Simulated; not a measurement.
# CoNi2S4: one candidate structure

Where does CoNi2S4 go from the start given, structure listed in a database for this formula (Fd-3m, No. 227)?

Method: DFT PBE, scalar-relativistic, plane waves, PAW.

## (1) Starting point

Symmetry: Fd-3m, No. 227, cubic system. Conventional cell: a = 9.387 Å, b = 9.387 Å, c = 9.387 Å, α = 90.00°, β = 90.00°, γ = 90.00°. Around Co (site symmetry -43m) lie 4 S at 2.13 Å. Around Ni (site symmetry -3m) lie 6 S at 2.29 Å. S (site symmetry 3m) is surrounded by 1 Co at 2.13 Å and 3 Ni at 2.29 Å.

Coordinates:

```xyz
14
Lattice="0.0000 4.6935 4.6935 4.6935 0.0000 4.6935 4.6935 4.6935 0.0000" Properties=species:S:1:pos:R:3 pbc="T T T"
Co    0.0000    0.0000    0.0000
Co    2.3468    2.3468    2.3468
Ni    3.5201    3.5201    5.8669
Ni    5.8669    5.8669    5.8669
Ni    3.5201    5.8669    3.5201
Ni    5.8669    3.5201    3.5201
S     3.5758    5.8112    5.8112
S     8.1580    5.9226    5.9226
S     5.9226    8.1580    5.9226
S     5.9226    5.9226    8.1580
S     3.5758    3.5758    3.5758
S     5.8112    5.8112    3.5758
S     5.8112    3.5758    5.8112
S     8.1580    8.1580    8.1580
```

## (2) Quick check of gap, pressure and forces

File input.yaml:

```yaml
crystal:
  lattice:
    - [0.0, 4.693517, 4.693517]
    - [4.693517, 0.0, 4.693517]
    - [4.693517, 4.693517, 0.0]
  atoms:
    - { symbol: Co, position: [0.0, 0.0, 0.0], spin: 3.0 }
    - { symbol: Co, position: [0.25, 0.25, 0.25], spin: 3.0 }
    - { symbol: Ni, position: [0.625, 0.625, 0.125], spin: 2.0 }
    - { symbol: Ni, position: [0.625, 0.625, 0.625], spin: 2.0 }
    - { symbol: Ni, position: [0.625, 0.125, 0.625], spin: 2.0 }
    - { symbol: Ni, position: [0.125, 0.625, 0.625], spin: 2.0 }
    - { symbol: S, position: [0.857203, 0.38093233, 0.38093233] }
    - { symbol: S, position: [0.392797, 0.86906767, 0.86906767] }
    - { symbol: S, position: [0.86906767, 0.392797, 0.86906767] }
    - { symbol: S, position: [0.86906767, 0.86906767, 0.392797] }
    - { symbol: S, position: [0.38093233, 0.38093233, 0.38093233] }
    - { symbol: S, position: [0.38093233, 0.38093233, 0.857203] }
    - { symbol: S, position: [0.38093233, 0.857203, 0.38093233] }
    - { symbol: S, position: [0.86906767, 0.86906767, 0.86906767] }
basis:
  ecutwfc: 420
kpoints:
  mp_grid: { grid: [4, 4, 4] }
hamiltonian:
  xc: pbe
scf:
  occupations: { method: gaussian, width: 0.1 }
  lower_state_search: "off"
output:
  forces: true
  stress: true
  eigenvalues: true
  populations: true
magnetization:
  spin_polarized: true
```

Command:

```console
> dft run input.yaml --threads 1 --pin off --max-ram 2560MiB --backend cpu --events-out ev --progress --plain --runs-dir out
```

Standard output (excerpt; [...] marks lines left out):

```text
Warning: RAYON_NUM_THREADS=1 ignored (pool sized by the plan → 1); use --threads N
[...]
Pseudopotentials: kind: paw
Pseudopotential: Co, paw, valence charge 17, recommended cutoff 420 eV (normal), Co.paw
Pseudopotential: Ni, paw, valence charge 18, recommended cutoff 420 eV (normal), Ni.paw
Pseudopotential: S, paw, valence charge 6, recommended cutoff 420 eV (normal), S.paw
Functional definition: PBE
[...]
Crystal: 14 atoms, lattice volume = 206.788 Å³
Basis set: ecut = 420 eV, 4015 PW (Γ), exchange–correlation on 90×90×90 points (8 copies of the dense FFT grid, shifted against one another)
Bands: 101, of which v1, the nominal top of the filled ones, is band 77 counted from 1 (76 counted from 0)
Symmetry: 48 space group operations
Space group: Fd-3m (ITA 227), of the structure as read, at distance tolerance 5.9e-5 Å
Magnetic group: BNS 227.128 (UNI 1630), of the structure as read, at distance tolerance 5.9e-5 Å
k-points: 8 of 64
[...]
Starting moments: Σ|m| = 14 μB on 6 of 14 sites
[...]
SCF iter   1: F=—  HF=-40831.834461 eV  |F-HF|=—  |Δ(HF+E_count)|=         —  Δρ=1.69e-1 (↑8.30e-2 ↓1.69e-1)  dr2=2.30e1  dr2_m=2.85e1  M=3.625 μB ∫|m|=4.581 μB  β_m=0.30  ethr=3.10e-3  ⟨swp⟩=5.5  Hψ=6019  notcnv=0  defer=63
[...]
spin=Collinear: Kerker preconditioning applied to the charge; magnetization (m = ρ↑ − ρ↓) channel mixes plain (no charge-response kernel on spin).
[...]
WARN: the starting moments were not kept: the SCF closed with an absolute magnetisation of 1.0e-4 μB, where they sum to 14 μB in size (6 sites). That is at most 0.1 of that sum. Measured as dr2_m measures the in/out step, that magnetisation stands 4.7e-9 eV from none, at or under the [...]
SCF converged after 24 iterations
Magnetization: -0.0000 μB (77.0000 up, 77.0000 down)
Absolute magnetization: 0.0001 μB (∫|ρ↑−ρ↓|, with the PAW one-centre terms)
Spin contamination: 0.0000 ħ² per cell (⟨S²⟩ above its minimum at these occupations)
[...]
Free energy (F): -40833.148321 eV
[...]
E sigma→0 (E₀):  -40833.128215 eV
Entropy (-TS):   -0.040212 eV (-2.872 meV/atom)
Fermi energy:    11.120553 eV
[...]
--- Forces (eV/Å), atoms counted from 1 ---
  atom   1  Co    -0.00000000     0.00000000     0.00000000
  atom   2  Co    -0.00000000    -0.00000000     0.00000000
  atom   3  Ni     0.00000000    -0.00000000     0.00000000
  atom   4  Ni     0.00000000    -0.00000000    -0.00000000
  atom   5  Ni     0.00000000    -0.00000000    -0.00000000
  atom   6  Ni     0.00000000    -0.00000000    -0.00000000
  atom   7  S      0.04535482    -0.04535482    -0.04535482
  atom   8  S     -0.04535482     0.04535482     0.04535482
[...]
--- Stress (GPa, compression-positive) ---
        0.035184      -0.000000      -0.000000
        0.000000       0.035184       0.000000
        0.000000       0.000000       0.035184
  P = ⅓ Tr σ = 0.0352 GPa (0.352 kbar)
--- Band table (eV; the first three rows and the last of 16) ---
[...]
--- Löwdin populations: 14 sites ---
  site symbol       q [e]    m [muB]
     0     Co     16.4782    -0.0000
     1     Co     16.4782    -0.0000
     2     Ni     17.3373     0.0000
     3     Ni     17.3373     0.0000
     4     Ni     17.3373     0.0000
     5     Ni     17.3373     0.0000
     6      S      6.2709    -0.0000
     7      S      6.2709    -0.0000
     8      S      6.2709    -0.0000
     9      S      6.2709    -0.0000
    10      S      6.2709    -0.0000
    11      S      6.2709    -0.0000
    12      S      6.2709    -0.0000
    13      S      6.2709    -0.0000
  spilling = 0.009918 (of n_electrons = 154.000000)
```

It took 48 s on 1 thread of Arm Neoverse V2, shared host; peak memory 0.7 GiB.

Site by site:

| atom | Löwdin electrons |
| --- | --- |
| Co1 | 16.48 |
| Co2 | 16.48 |
| Ni3 | 17.34 |
| Ni4 | 17.34 |
| Ni5 | 17.34 |
| Ni6 | 17.34 |
| S7 | 6.27 |
| S8 | 6.27 |
| S9 | 6.27 |
| S10 | 6.27 |
| S11 | 6.27 |
| S12 | 6.27 |
| S13 | 6.27 |
| S14 | 6.27 |

The Löwdin counts miss 1.53 of the 154 electrons, which the atomic orbitals do not span, so they are no charges.

The probe gives pressure 0.0 GPa, largest force 0.08 eV/Å, gap on this mesh none (metal). By this gap the next run takes a mesh of 8×8×8.

## (3) Full relaxation

File input.yaml:

```yaml
crystal:
  lattice:
    - [0.0, 4.693517, 4.693517]
    - [4.693517, 0.0, 4.693517]
    - [4.693517, 4.693517, 0.0]
  atoms:
    - { symbol: Co, position: [0.0, 0.0, 0.0] }
    - { symbol: Co, position: [0.25, 0.25, 0.25] }
    - { symbol: Ni, position: [0.625, 0.625, 0.125] }
    - { symbol: Ni, position: [0.625, 0.625, 0.625] }
    - { symbol: Ni, position: [0.625, 0.125, 0.625] }
    - { symbol: Ni, position: [0.125, 0.625, 0.625] }
    - { symbol: S, position: [0.857203, 0.38093233, 0.38093233] }
    - { symbol: S, position: [0.392797, 0.86906767, 0.86906767] }
    - { symbol: S, position: [0.86906767, 0.392797, 0.86906767] }
    - { symbol: S, position: [0.86906767, 0.86906767, 0.392797] }
    - { symbol: S, position: [0.38093233, 0.38093233, 0.38093233] }
    - { symbol: S, position: [0.38093233, 0.38093233, 0.857203] }
    - { symbol: S, position: [0.38093233, 0.857203, 0.38093233] }
    - { symbol: S, position: [0.86906767, 0.86906767, 0.86906767] }
basis:
  ecutwfc: 420
kpoints:
  mp_grid: { grid: [8, 8, 8] }
hamiltonian:
  xc: pbe
scf:
  occupations: { method: gaussian, width: 0.1 }
output:
  forces: true
  stress: true
  eigenvalues: true
relax:
  adjacent_minimum: "off"
  f_tol: 0.01
  max_steps: 80
  cell: { stress_tol: 0.05 }
```

Command:

```console
> dft run input.yaml --threads 1 --pin off --max-ram 2560MiB --backend cpu --events-out ev --progress --plain --runs-dir out
```

Standard output:

```text
Warning: RAYON_NUM_THREADS=1 ignored (pool sized by the plan → 1); use --threads N
Engine: dft, aarch64-unknown-linux-gnu
[... 5 set-up lines as earlier in the session ...]
  parameter kappa = 0.804
  parameter beta = 0.06672455060314922
  exchange = pbe_x(kappa = kappa, mu = beta*pi^2/3)
  correlation = pbe_c(beta = beta)
Crystal: 14 atoms, lattice volume = 206.788 Å³
Basis set: ecut = 420 eV, 4015 PW (Γ), exchange–correlation on 90×90×90 points (8 copies of the dense FFT grid, shifted against one another)
Bands: 93, of which v1, the nominal top of the filled ones, is band 77 counted from 1 (76 counted from 0)
[... 2 set-up lines as earlier in the session ...]
k-points: 29 of 512
Non-local potential: Co, projectors of the file, l = 0: 3, l = 1: 2, l = 2: 3, l = 3: 1
Non-local potential: Ni, projectors of the file, l = 0: 3, l = 1: 2, l = 2: 3, l = 3: 1
Non-local potential: S, projectors of the file, l = 0: 2, l = 1: 2, l = 2: 2
PAW form: soft (Blöchl's): semilocal exchange-correlation on the pseudo side does not see the compensation charge
PAW one-centre angular grid: Co, 590 points (default); XC on 64 Gauss nodes
PAW one-centre angular grid: Ni, 590 points (default); XC on 64 Gauss nodes
PAW one-centre angular grid: S, 110 points (default); XC on 64 Gauss nodes
Initial density: superposition of atomic densities (neutral atoms: chi_scale 0, normalization atom), corrected by the library's trained network
Initial wavefunctions: pseudopotential atomic-orbital guess
Functional: x = pbe(κ = 0.804, μ = 0.2195149727645171), c = pbe(β = 0.06672455060314922)
SCF iter   1: F=—  HF=-40833.170964 eV  |F-HF|=—  |Δ(HF+E_count)|=         —  Δρ=8.69e-3  dr2=1.17e-1  ethr=1.77e-3  ⟨swp⟩=6.1  Hψ=10246  notcnv=0  defer=44
preconditioner: auto → Kerker (q_TF=auto, 2.598 Å⁻¹)  [metal: Δε(μ)=0.014 eV  Ē_g=7.926 eV  σ=0.100 eV  W_gap=0.08  n_scr=58 (ndim 8)  ℏωp=26.6 eV  f_vac=0.000  D(μ)=7.16/eV (n_scr^D=58)]
SCF iter   2: F=—  HF=-40833.162811 eV  |F-HF|=—  |Δ(HF+E_count)|=   8.15e-3  Δρ=3.25e-3  dr2=1.90e-2  ethr=7.58e-5  ⟨swp⟩=1.2  Hψ=3185  notcnv=0  defer=58
SCF iter   3: F=—  HF=-40833.161938 eV  |F-HF|=—  |Δ(HF+E_count)|=   8.73e-4  Δρ=4.89e-4  dr2=6.12e-4  ethr=1.23e-5  ⟨swp⟩=1.1  Hψ=2583  notcnv=0  defer=58
SCF iter   4: F=—  HF=-40833.162044 eV  |F-HF|=—  |Δ(HF+E_count)|=   1.06e-4  Δρ=1.65e-4  dr2=3.76e-5  ethr=3.97e-7  ⟨swp⟩=2.0  Hψ=4649  notcnv=0  defer=58
SCF iter   5: F=—  HF=-40833.161774 eV  |F-HF|=—  |Δ(HF+E_count)|=   2.71e-4  Δρ=4.57e-5  dr2=6.15e-6  ethr=2.44e-8  ⟨swp⟩=2.5  Hψ=4058  notcnv=0  defer=58
SCF iter   6: F=—  HF=-40833.161774 eV  |F-HF|=—  |Δ(HF+E_count)|=   9.08e-7  Δρ=2.48e-5  dr2=1.39e-6  ethr=3.99e-9  ⟨swp⟩=2.2  Hψ=3684  notcnv=0  defer=58
SCF iter   7: F=-40833.161775 eV  HF=-40833.161775 eV  |F-HF|=5.54e-9  |Δ(HF+E_count)|=   9.58e-8  Δρ=4.28e-6  dr2=4.40e-8  ethr=6.49e-11  ⟨swp⟩=10.2  Hψ=13323  notcnv=0
SCF 1 converged in 7 iterations: F = -40833.161775 eV  dr2 = 4.40e-8
relax step   1: F+E_penalty+E_count = -40833.16177452 eV  Δ(F+E_penalty+E_count) = +0.000e0 eV  max|allowed force component| = 4.661e-2 eV/Å  Δτ_max = 0.0000 Å  P = +0.063 GPa  Ω = 206.788 Å³  (7 SCF iters, dr2 threshold 1.00e-7 eV, accepted)
[... 12 lines left out ...]
relax step   2: F+E_penalty+E_count = -40833.16289147 eV  Δ(F+E_penalty+E_count) = -1.117e-3 eV  max|allowed force component| = 2.192e-2 eV/Å  Δτ_max = 0.0024 Å  P = +0.013 GPa  Ω = 206.896 Å³  energy of the carried Pulay correction = -2.572e-5 eV  (6 SCF iters, dr2 threshold 1.36e-7 eV, accepted)
[... 11 lines left out ...]
relax step   3: F+E_penalty+E_count = -40833.16319972 eV  Δ(F+E_penalty+E_count) = -3.083e-4 eV  max|allowed force component| = 4.633e-5 eV/Å  Δτ_max = 0.0021 Å  P = +0.003 GPa  Ω = 206.937 Å³  energy of the carried Pulay correction = -3.540e-5 eV  (7 SCF iters, dr2 threshold 3.00e-8 eV, accepted)
[... 18 lines left out ...]
relax step   4: F+E_penalty+E_count = -40833.16321849 eV  Δ(F+E_penalty+E_count) = -1.877e-5 eV  max|allowed force component| = 4.991e-5 eV/Å  Δτ_max = 0.0000 Å  P = +0.003 GPa  Ω = 206.937 Å³  stress off target by 2.99e-3 GPa  SCF on the basis re-selected at this cell (its energy is not comparable with the rows above)  (9 SCF iters)
basis re-selected at this cell: Δ(F+E_penalty+E_count) = -1.877e-5 eV, ΔP = +0.000 GPa vs the last step (what re-selecting the basis moved, of the pressure what is left beyond the Pulay correction that the steps carried, after the strain that the cell walked since its last selection, with what the two solves' SCF thresholds leave and, on support functions, any second-order correction that the steps lacked; it is no measure of the basis error at this ecutwfc). This SCF's stress stands 2.99e-3 GPa from its target on what of the cell is left free (relax.cell.stress_tol is 5.00e-2 GPa) and its largest allowed force component is 4.99e-5 eV/Å (relax.f_tol is 1.00e-2 eV/Å): within both
SCF converged after 9 iterations
Free energy (F): -40833.163218 eV
Harris-Foulkes:  -40833.163218 eV  (|F-HF|=0.00e0)
Internal energy: -40833.125971 eV  (E = F + TS)
E sigma→0 (E₀):  -40833.144595 eV
Entropy (-TS):   -0.037247 eV (-2.661 meV/atom)
Fermi energy:    11.128455 eV
--- Per-component energies (eV) ---
  E_band       = -2250.634098
  E_kinetic    = 2895.765594
  E_local      = -27679.011843  (includes V_loc(G=0)·N_el)
  E_nonlocal   = 3678.836654
  E_hartree    = 11759.295168
  E_xc         = -1435.163904
  E_vxc        = -1549.589882  (∫ρ·V_xc dr)
  E_paw        = -14350.197108  (= ΣΔE_a)
  E_vpaw       = -3115.227329  (= ΣTr[D̂ρ^β])
  E_aug_tail   = 0.002458  (compensation charges beyond the density's cutoff)
  E_ewald      = -15702.652991
  E_smearing   = -0.037247  (= −TS)
  E_closure    = -0.000000  (closes the sum)
  Σ components = -40833.163218   (vs F -40833.163218, Δ=0.00e0)
--- Forces (eV/Å), atoms counted from 1 ---
  atom   1  Co     0.00000000     0.00000000     0.00000000
  atom   2  Co    -0.00000000    -0.00000000    -0.00000000
  atom   3  Ni    -0.00000000    -0.00000000     0.00000000
  atom   4  Ni    -0.00000000    -0.00000000     0.00000000
  atom   5  Ni    -0.00000000     0.00000000    -0.00000000
  atom   6  Ni     0.00000000    -0.00000000    -0.00000000
  atom   7  S      0.00004991    -0.00004991    -0.00004991
  atom   8  S     -0.00004991     0.00004991     0.00004991
  atom   9  S      0.00004991    -0.00004991     0.00004991
  atom  10  S      0.00004991     0.00004991    -0.00004991
  atom  11  S      0.00004991     0.00004991     0.00004991
  atom  12  S     -0.00004991    -0.00004991     0.00004991
  atom  13  S     -0.00004991     0.00004991    -0.00004991
  atom  14  S     -0.00004991    -0.00004991    -0.00004991
  max |Σ_I F_I| component: 2.04e-17 eV/Å
--- Stress (GPa, compression-positive) ---
        0.002992      -0.000000       0.000000
       -0.000000       0.002992      -0.000000
        0.000000      -0.000000       0.002992
  P = ⅓ Tr σ = 0.0030 GPa (0.030 kbar)
--- Band table (eV; the first three rows and the last of 29) ---
  k-point 0: bands = ["-92.7976", "-92.7973", "-92.7973", "-92.7973", "-83.8941", "-83.8941", "-53.2108", "-53.2108", "-53.2107", "-53.2107", "-53.2107", "-53.2088", "-53.2088", "-53.2088", "-53.1617", "-53.1563", "-53.1563", "-53.1563", "-47.2043", "-47.2043", "-47.2043", "-47.2041", "-47.2041", "-47.2041", "-4.4288", "-2.4958", "-2.2480", "-2.2480", "-2.2480", "-1.9172", "-1.9172", "-1.9172", "3.4110", "4.0186", "4.0186", "4.0186", "4.3961", "4.9479", "4.9479", "6.6148", "6.6148", "6.6148", "6.6463", "6.6463", "7.0627", "7.0627", "7.0627", "7.1808", "7.1808", "7.1808", "8.2507", "8.2507", "8.4571", "8.4571", "8.4571", "8.6018", "8.7735", "8.7735", "8.7735", "9.0314", "9.0314", "9.0314", "9.0928", "9.0928", "9.0928", "9.2680", "9.2680", "9.2680", "9.2948", "9.2948", "9.6463", "9.6463", "9.6463", "9.9068", "9.9068", "12.0451", "12.0451", "12.0451", "12.2321", "12.2321", "12.2321", "12.6935", "12.6935", "12.6935", "12.8179", "12.8179", "15.0661", "15.0661", "15.0661", "16.1877", "16.6816", "16.6816", "16.6816"]
[... 3 lines left out ...]
--- Relaxed structure (3 steps of the walk, 3 accepted, 1 SCFs on fresh bases) ---
  F+E_penalty+E_count = -40833.16321849 eV   max|allowed force component| = 4.991e-5 eV/Å   (the final SCF, on the basis selected at the relaxed cell)
  cell:  # Å, volume = 206.9371 Å³
    - [1.7515341363078591e-34, 4.694645088008354, 4.694645088008354]
    - [4.694645088008354, 5.413832784951565e-35, 4.694645088008354]
    - [4.694645088008354, 4.694645088008354, 7.006136545231436e-35]
  atoms:
    - { symbol: Co, position: [2.639999380264933e-20, -2.858802261199803e-35, -1.6499996126655812e-20] }
    - { symbol: Co, position: [0.25, 0.25, 0.25] }
    - { symbol: Ni, position: [0.625, 0.625, 0.1250000000000001] }
    - { symbol: Ni, position: [0.625, 0.625, 0.625] }
    - { symbol: Ni, position: [0.625, 0.1250000000000001, 0.625] }
    - { symbol: Ni, position: [0.1250000000000001, 0.625, 0.625] }
    - { symbol: S, position: [0.8563855124210951, 0.38120482919296833, 0.3812048291929683] }
    - { symbol: S, position: [0.39361448757890505, 0.8687951708070317, 0.8687951708070316] }
    - { symbol: S, position: [0.8687951708070317, 0.39361448757890505, 0.8687951708070316] }
    - { symbol: S, position: [0.8687951708070317, 0.8687951708070317, 0.39361448757890505] }
    - { symbol: S, position: [0.38120482919296833, 0.38120482919296833, 0.38120482919296833] }
    - { symbol: S, position: [0.38120482919296833, 0.38120482919296833, 0.8563855124210951] }
    - { symbol: S, position: [0.38120482919296833, 0.8563855124210951, 0.3812048291929683] }
    - { symbol: S, position: [0.8687951708070317, 0.8687951708070317, 0.8687951708070317] }
```

Run time: 2.4 min. Hardware: 1 thread of Arm Neoverse V2, shared host; peak memory 0.74 GiB.

The steps of the relaxation:

```
step  E - E(step 1) (eV/cell)  largest force component (eV/Å)  pressure (GPa)  volume (Å³)
   1                   0.0000                          0.0466            0.06       206.79
   2                  -0.0011                          0.0219            0.01       206.90
   3                  -0.0014                          0.0000            0.00       206.94
   4                  -0.0014                          0.0001            0.00       206.94
```

Step 1 is the start. Step 4 repeats the geometry before it on a plane-wave basis chosen anew for that cell, so its energy need not be comparable with the rows above.

|  | before | after | change |
| --- | --- | --- | --- |
| a (Å) | 6.638 | 6.639 | 0.0 % |
| b (Å) | 6.638 | 6.639 | 0.0 % |
| c (Å) | 6.638 | 6.639 | 0.0 % |
| volume (Å³/atom) | 14.77 | 14.78 | +0.1 % |
| shortest distance (Å) | 2.129 | 2.134 | +0.2 % |
| space group (0.01 Å) | Fd-3m | Fd-3m | same |

Forces and stress were held to the start's 48 operations: a distortion of lower symmetry was not tested.

## (4) Results

Formation energies count from the elements, computed with the same settings in runs not shown here.

```
                          quantity                                                                      value
               cell (conventional)  a = 9.389 Å, b = 9.389 Å, c = 9.389 Å, α = 90.00°, β = 90.00°, γ = 90.00°
                       space group                                                            Fd-3m (No. 227)
                            volume                                                              14.78 Å³/atom
                   gap on the mesh                                                               none (metal)
formation energy from the elements                                                             -0.391 eV/atom
```

In words: The space group stayed Fd-3m, and from the first guess the volume went from 14.77 to 14.78 Å³/atom. With -0.39 eV/atom it lies under the elements, which doesn't yet make it stable against other compounds of them. A spin-polarised run here lost its starting moments, which speaks against magnetism, though one start doesn't rule it out.
